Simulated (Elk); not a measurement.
# CdS (Greenockite) (P6_3mc) in Elk: equation of state, part 2 of 2

Elk 11.2.3 (patched build).

## Step 4: Equation of state, PBEsol, 24.62 Å³/atom (volume scaled by 0.98)

elk.in reads:

```
tasks
  0

xctype
  22

rgkmax
  10.0

gmaxvr
  20.0

lmaxapw
  10

lmaxo
  10

nrmtscf
  1.5

nxlo
  2

lorbcnd
  .true.

nempty
  8

epspot
  1e-06

epsengy
  1e-05

maxscl
  120

stype
  3

swidth
  0.001837466

tforce
  .true.

sppath
  './'

avec
  7.78972851980 0.00000000000 0.00000000000
  -3.89486425990 6.74610278664 0.00000000000
  0.00000000000 0.00000000000 12.64563880421

atoms
  2
  'Cd.in'
  2
  0.6666666667 0.3333333333 0.5000000000   0.000 0.000 0.000
  0.3333333333 0.6666666667 0.0000000000   0.000 0.000 0.000
  'S.in'
  2
  0.6666666667 0.3333333333 0.8750000000   0.000 0.000 0.000
  0.3333333333 0.6666666667 0.3750000000   0.000 0.000 0.000

ngridk
  7 7 4
```

Cd.in reads:

```
 'Cd'                                       : spsymb
 'cadmium'                                  : spname
  -48.0000                                  : spzn
   204912.7176                              : spmass
  0.288675E-06    2.4200    41.8471    600    : rminsp, rmt, rmaxsp, nrmt
  15                                        : nstsp
   1   0   1   2.00000  T                   : nsp, lsp, ksp, occsp, spcore
   2   0   1   2.00000  T
   2   1   1   2.00000  T
   2   1   2   4.00000  T
   3   0   1   2.00000  T
   3   1   1   2.00000  T
   3   1   2   4.00000  T
   3   2   2   4.00000  T
   3   2   3   6.00000  T
   4   0   1   2.00000  T
   4   1   1   2.00000  F
   4   1   2   4.00000  F
   4   2   2   4.00000  F
   4   2   3   6.00000  F
   5   0   1   2.00000  F
   1                                        : apword
    0.1500   0  F                           : apwe0, apwdm, apwve
   0                                        : nlx
   5                                        : nlorb
   0   2                                    : lorbl, lorbord
    0.1500   0  F                           : lorbe0, lorbdm, lorbve
    0.1500   1  F
   1   2                                    : lorbl, lorbord
    0.1500   0  F                           : lorbe0, lorbdm, lorbve
    0.1500   1  F
   2   2                                    : lorbl, lorbord
    0.1500   0  F                           : lorbe0, lorbdm, lorbve
    0.1500   1  F
   1   2                                    : lorbl, lorbord
    0.1500   0  F                           : lorbe0, lorbdm, lorbve
   -2.3934   0  T
   2   2                                    : lorbl, lorbord
    0.1500   0  F                           : lorbe0, lorbdm, lorbve
   -0.4270   0  T
```

S.in reads:

```
 'S'                                        : spsymb
 'sulphur'                                  : spname
  -16.0000                                  : spzn
   58450.91931                              : spmass
  0.500000E-06    2.0500    35.5775    400    : rminsp, rmt, rmaxsp, nrmt
   7                                        : nstsp
   1   0   1   2.00000  T                   : nsp, lsp, ksp, occsp, spcore
   2   0   1   2.00000  T
   2   1   1   2.00000  T
   2   1   2   4.00000  T
   3   0   1   2.00000  F
   3   1   1   2.00000  F
   3   1   2   2.00000  F
   1                                        : apword
    0.1500   0  F                           : apwe0, apwdm, apwve
   0                                        : nlx
  4    : nlorb
   0   2                                    : lorbl, lorbord
    0.1500   0  F                           : lorbe0, lorbdm, lorbve
    0.1500   1  F
   1   2                                    : lorbl, lorbord
    0.1500   0  F                           : lorbe0, lorbdm, lorbve
    0.1500   1  F
   0   2                                    : lorbl, lorbord
    0.1500   0  F                           : lorbe0, lorbdm, lorbve
   -0.6346   0  T
   2   2
    0.3000   0  F
    0.3000   1  F
```

Potentials or basis: APW+lo converged.

Command:

```
OMP_NUM_THREADS=8 elk
```

INFO.OUT:

```text
┌─────────────────────────┐
│ Elk code version 11.2.3 │
└─────────────────────────┘

All units are atomic (Hartree, Bohr, etc.)

┌─────────────────────────────────────────────────┐
│ Ground-state run starting from atomic densities │
└─────────────────────────────────────────────────┘

Lattice vectors :
   7.789728520       0.000000000       0.000000000
  -3.894864260       6.746102787       0.000000000
   0.000000000       0.000000000       12.64563880

Reciprocal lattice vectors :
  0.8065987526      0.4656900069      -0.000000000
   0.000000000      0.9313800139       0.000000000
   0.000000000      -0.000000000      0.4968657894

Unit cell volume      :    664.5322301
Brillouin zone volume :   0.3732704031

Muffin-tin inner radius fraction :   0.1000000000E-01

Nuclei treated as point charges

Species : 1 (Cd)
 parameters loaded from : Cd.in
 name : cadmium
 nuclear charge    :   -48.00000000
 electronic charge :    48.00000000
 atomic mass :    204912.7176
 muffin-tin radius :    2.420000000
 number of radial points in muffin-tin :    897
 inner part over the whole radius :   0.9893336839E-02
 number on inner part of muffin-tin    :    644
 approximate nuclear radius :   0.8708852602E-04
 number of mesh points to nuclear radius :    336
 atomic positions (lattice), magnetic fields (Cartesian) :
  1 :   0.00000000  0.00000000  0.00000000    0.00000000  0.00000000  0.00000000
[... 233 lines left out ...]

Energies :
 Fermi                       :     0.14863154934784
 sum of occupied eigenvalues :     -7165.7042032776
 electron kinetic            :      12528.421665455
 core electron kinetic       :      12129.582999294
 Coulomb                     :     -24158.233630411
 Coulomb potential           :     -19228.853433523
 nuclear-nuclear             :     -1178.3949606311
 electron-nuclear            :     -26750.989752217
 Madelung                    :     -14543.806913649
 xc potential                :     -465.27243520999
 exchange                    :     -347.01045752951
 correlation                 :     -7.2762484388470
 electron entropic           :    -0.14112945491495E-07
 total energy                :     -11984.098670938
[... 10 lines left out ...]
 core                        :    80.00000000
 valence                     :    48.00000000
 interstitial                :    7.325294712
 muffin-tins (core leakage)
  species : 1 (Cd)
   atom 1                    :    46.28257501     (  0.6401471141E-03)
   atom 2                    :    46.28257501     (  0.6401471141E-03)
  species : 2 (S)
   atom 1                    :    14.05477764     (  0.1907500499E-03)
   atom 2                    :    14.05477764     (  0.1907500499E-03)
 total in muffin-tins        :    120.6747053
 total calculated charge     :    127.9983510
 total charge                :    128.0000000
 error                       :   0.1648985259E-02

┌──────────────────────────────┐
│ Self-consistent loop stopped │
└──────────────────────────────┘

Warning : core states of species 1 leak from the muffin-tin :   0.6401471141E-03

Warning : core states of species 2 leak from the muffin-tin :   0.1907500499E-03

Wrote STATE.OUT

Warning : forces can be off the total's slope at a low rgkmax or by a GGA

Forces :
 species :    1 (Cd)
  atom :    1
   Hellmann-Feynman          :    -0.00000000   -0.00000000    0.06051379
   IBS                       :     0.00000000    0.00000000   -0.06187916
   total force               :    -0.00000000    0.00000000   -0.00136537
   total magnitude           :     0.00136537
  atom :    2
   Hellmann-Feynman          :    -0.00000000    0.00000000    0.06051379
   IBS                       :     0.00000000   -0.00000000   -0.06187916
   total force               :     0.00000000    0.00000000   -0.00136537
   total magnitude           :     0.00136537
 species :    2 (S)
  atom :    1
   Hellmann-Feynman          :     0.00000000    0.00000000    0.00255339
   IBS                       :    -0.00000000   -0.00000000   -0.00118802
   total force               :     0.00000000   -0.00000000    0.00136537
   total magnitude           :     0.00136537
  atom :    2
   Hellmann-Feynman          :     0.00000000   -0.00000000    0.00255339
   IBS                       :    -0.00000000    0.00000000   -0.00118802
   total force               :     0.00000000    0.00000000    0.00136537
   total magnitude           :     0.00136537
```

Run time: 6.4 min. Hardware: 8 threads of Arm Neoverse V1, shared host; peak memory 1.5 GiB.

What came out:

```yaml
Free_energy: -326103.9377 eV
Largest_force: 0.070 eV/Å
Band_gap_on_the_k_mesh: 1.10 eV, direct
```

Caveat: forces at this basis size can be off by some per cent; some core charge leaks from the spheres.

## Step 5: Equation of state, PBEsol, 25.12 Å³/atom

elk.in, as its differences from that of step 4:

```diff
@@ -52,5 +52,5 @@
 avec
-  7.78972851980 0.00000000000 0.00000000000
-  -3.89486425990 6.74610278664 0.00000000000
-  0.00000000000 0.00000000000 12.64563880421
+  7.84236341720 0.00000000000 0.00000000000
+  -3.92118170860 6.79168594499 0.00000000000
+  0.00000000000 0.00000000000 12.73108490160
```

Cd.in is that of step 4.

S.in is that of step 4.

Command:

```
OMP_NUM_THREADS=8 elk
```

Wall time 6.4 min (8 threads of Arm Neoverse V1, shared host); peak memory 1.5 GiB.

Results (log left out):

* Free energy: -326103.9334 eV
* Largest force: 0.066 eV/Å
* Band gap on the k mesh: 1.05 eV, direct

Caveat: forces at this basis size can be off by some per cent; some core charge leaks from the spheres.

## Step 6: Equation of state, PBEsol, 25.62 Å³/atom (volume scaled by 1.02)

elk.in, as its differences from that of step 5:

```diff
@@ -52,5 +52,5 @@
 avec
-  7.84236341720 0.00000000000 0.00000000000
-  -3.92118170860 6.79168594499 0.00000000000
-  0.00000000000 0.00000000000 12.73108490160
+  7.89430111242 0.00000000000 0.00000000000
+  -3.94715055612 6.83666530844 0.00000000000
+  0.00000000000 0.00000000000 12.81539917928
```

Cd.in is that of step 5.

S.in is that of step 5.

Potentials or basis: APW+lo converged.

Command:

```
OMP_NUM_THREADS=8 elk
```

It took 6.8 min on 8 threads of Arm Neoverse V1, shared host; peak memory 1.5 GiB.

Results (log left out):

- Free energy: -326103.9147 eV
- Largest force: 0.062 eV/Å
- Band gap on the k mesh: 1.01 eV, direct

Caveat: forces at this basis size can be off by some per cent; some core charge leaks from the spheres.

## Step 7: Equation of state, PBEsol, 26.13 Å³/atom (volume scaled by 1.04)

elk.in, as its differences from that of step 6:

```diff
@@ -52,5 +52,5 @@
 avec
-  7.89430111242 0.00000000000 0.00000000000
-  -3.94715055612 6.83666530844 0.00000000000
-  0.00000000000 0.00000000000 12.81539917928
+  7.94556424440 0.00000000000 0.00000000000
+  -3.97278212210 6.88106048291 0.00000000000
+  0.00000000000 0.00000000000 12.89861838882
```

Cd.in is that of step 6.

S.in is that of step 6.

Command:

```
OMP_NUM_THREADS=8 elk
```

It took 7.2 min on 8 threads of Arm Neoverse V1, shared host; peak memory 1.6 GiB.

Results (log left out):

```
Free energy            : -326103.8833 eV
Largest force          : 0.059 eV/Å
Band gap on the k mesh : 0.97 eV, direct
```

Caveat: forces at this basis size can be off by some per cent; some core charge leaks from the spheres.

## Step 8: Equation of state, PBEsol, 26.63 Å³/atom (volume scaled by 1.06)

elk.in, as its differences from that of step 7:

```diff
@@ -52,5 +52,5 @@
 avec
-  7.94556424440 0.00000000000 0.00000000000
-  -3.97278212210 6.88106048291 0.00000000000
-  0.00000000000 0.00000000000 12.89861838882
+  7.99617429836 0.00000000000 0.00000000000
+  -3.99808714909 6.92489007538 0.00000000000
+  0.00000000000 0.00000000000 12.98077740910
```

Cd.in is that of step 7.

S.in is that of step 7.

Command:

```
OMP_NUM_THREADS=8 elk
```

It took 7.5 min on 8 threads of Arm Neoverse V1, shared host; peak memory 1.6 GiB.

Results (log left out):

* Free energy: -326103.8405 eV
* Largest force: 0.055 eV/Å
* Band gap on the k mesh: 0.92 eV, direct

Caveat: forces at this basis size can be off by some per cent; some core charge leaks from the spheres.

## Step 9: Equation of state, PBEsol

Potentials or basis: APW+lo converged.

This step only gathers the single runs of the series.

Results:

| Quantity | Value |
| --- | --- |
| Equilibrium volume | 24.72 Å³/atom |
| Bulk modulus at fixed shape and positions | 61 GPa |
| Pressure derivative of the bulk modulus | 4.6 |

Energy against volume, from the lowest point:
| volume (Å³/atom) | energy (meV/atom) |
| --- | --- |
| 23.614 | 10.29 |
| 24.116 | 2.90 |
| 24.618 | 0.00 |
| 25.121 | 1.09 |
| 25.623 | 5.75 |
| 26.126 | 13.61 |
| 26.628 | 24.30 |

Caveat: the cell was scaled at fixed shape and fractional positions, which overstates the stiffness of a crystal with free parameters, most of all of layers and chains.
